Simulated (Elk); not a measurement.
## Compton profiles of Pd (Fm-3m)

```xyz
1
Lattice="0.0000 1.9465 1.9465 1.9465 0.0000 1.9465 1.9465 1.9465 0.0000" Properties=species:S:1:pos:R:3 pbc="T T T"
Pd    0.0000    0.0000    0.0000
```

Conventional cell: a = 3.893 Å, b = 3.893 Å, c = 3.893 Å, α = 90.00°, β = 90.00°, γ = 90.00°. Around Pd (atom 1) lie 12 Pd at 2.75 Å.

Level of theory, where no other is named: LDA, all-electron APW+lo in Elk 11.2.3 with local patches, scalar-relativistic. k mesh 12×12×12, Fermi-Dirac smearing of 0.027 eV, RKmax 7.5. Cell and positions are as listed in the database, not relaxed.

The momentum density of the 18 electrons in bands (cores left out) is summed up to 8 bohr⁻¹ and integrated over planes: J(p) = ∬ ρ(p) d²p⊥, in electrons a cell per bohr⁻¹, impulse approximation, no correlation correction.

Question: What are the directional profiles (Cartesian directions)?

Answer: 

| p (bohr⁻¹) | J[100] | J[110] | J[111] |
| --- | --- | --- | --- |
| 0.00 | 5.586 | 5.528 | 5.508 |
| 0.25 | 5.441 | 5.411 | 5.378 |
| 0.50 | 4.994 | 4.911 | 4.966 |
| 0.75 | 4.383 | 4.374 | 4.405 |
| 1.00 | 3.773 | 3.874 | 3.814 |
| 1.25 | 3.120 | 3.229 | 3.181 |
| 1.50 | 2.476 | 2.487 | 2.467 |
| 1.75 | 1.830 | 1.739 | 1.894 |
| 2.00 | 1.390 | 1.326 | 1.345 |
| 2.25 | 1.002 | 1.030 | 1.009 |
| 2.50 | 0.709 | 0.759 | 0.718 |
| 2.75 | 0.518 | 0.544 | 0.522 |
| 3.00 | 0.372 | 0.331 | 0.365 |
| 3.25 | 0.269 | 0.261 | 0.269 |
| 3.50 | 0.200 | 0.202 | 0.198 |
| 3.75 | 0.157 | 0.157 | 0.155 |
| 4.00 | 0.124 | 0.126 | 0.122 |

Question: How many electrons have |p| along the first direction under 4 bohr⁻¹?

Answer: Twice the area under J[100] is 16.74 (the cutoff trims the planes, and the coarse grid in p adds an error of a per cent or so) of 18; the rest lies at higher momentum, in the tails that orthogonality to the cores and any tightly bound shells give, or beyond the cutoff.

Known limits: this read-out of Elk was held against a second program or published values on a few crystals only; momentum cutoff trims the tails of tight shells; anisotropy of a metal carries mesh noise.

Time and hardware: the Elk run behind this took 30 s (wall time) on one thread of Arm Neoverse V1. The command was `OMP_NUM_THREADS=1 elk`. The host was shared, so the time is rough.
